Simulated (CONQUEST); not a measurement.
# NaCl under changes of volume

One of the cells (21.813 Å³/atom); the others are scaled copies at fixed shape and fractional positions:

```
Cl Na
1.0
     3.95140    0.00000    0.00000
     0.00000    3.95140    0.00000
     0.00000    0.00000    5.58813
Cl Na
2 2
Direct
  0.00000 0.00000 0.50000
  0.50000 0.50000 0.00000
  0.00000 0.00000 0.00000
  0.50000 0.50000 0.50000
```

The cell is a database's computed one.

| Quantity | Value |
| --- | --- |
| Program | CONQUEST 1.3 |
| Functional | PBE |
| Potentials or basis | PseudoDojo NC PBE, SZ, grid of 40 × 40 × 60 points |
| k mesh | 7 × 7 × 5 |
| Occupations | fermi-dirac, width 0.05 eV |
| Spin | no spin polarisation |

```csv
volume (Å³/atom),energy over the lowest point (meV/atom),pressure (GPa),gap on the mesh (eV)
20.504,15.92,3.1,5.02
20.940,8.71,2.2,4.91
21.376,3.73,1.4,4.80
21.813,0.91,0.7,4.69
22.249,0.00,0.0,4.59
22.685,0.79,-0.6,4.49
23.121,?,?,?
```

What does the run at 23.121 Å³/atom give?

Energy over the lowest point 3.06 meV/atom; pressure -1.1 GPa; gap on the mesh 4.40 eV.

Worked out: A Birch-Murnaghan fit of order 3 (a polynomial in V^(-2/3)) to the other rows has its minimum at 22.26 Å³/atom with B0 = V·E''(V) = 32 GPa and B' = 3.8. It gives 3.19 meV/atom at 23.121 Å³/atom, against the run's 3.06, and -dE/dV = -1.2 GPa, against -1.1. A straight line through the other rows of the gap, of slope -5.26 eV per unit of ln V, extrapolates to 4.39 eV, against the run's 4.40.

Energies are extrapolated to zero smearing.

Caveats: the atomic basis is small; an odd mesh through Γ misses points on the zone boundary, where band edges often lie; the basis of atomic orbitals isn't converged, which shifts pressures, moduli and gaps; the run breaks the cell's symmetry a little (some runs).

Timing: 7 timed runs behind this (PBE equation of state) took 15 to 20 s of wall time each (median 17 s), on one thread of Intel Xeon Platinum 8488C (Sapphire Rapids). Launch command: `OMP_NUM_THREADS=1 Conquest`. The hosts were shared with other jobs, which can slow a run.
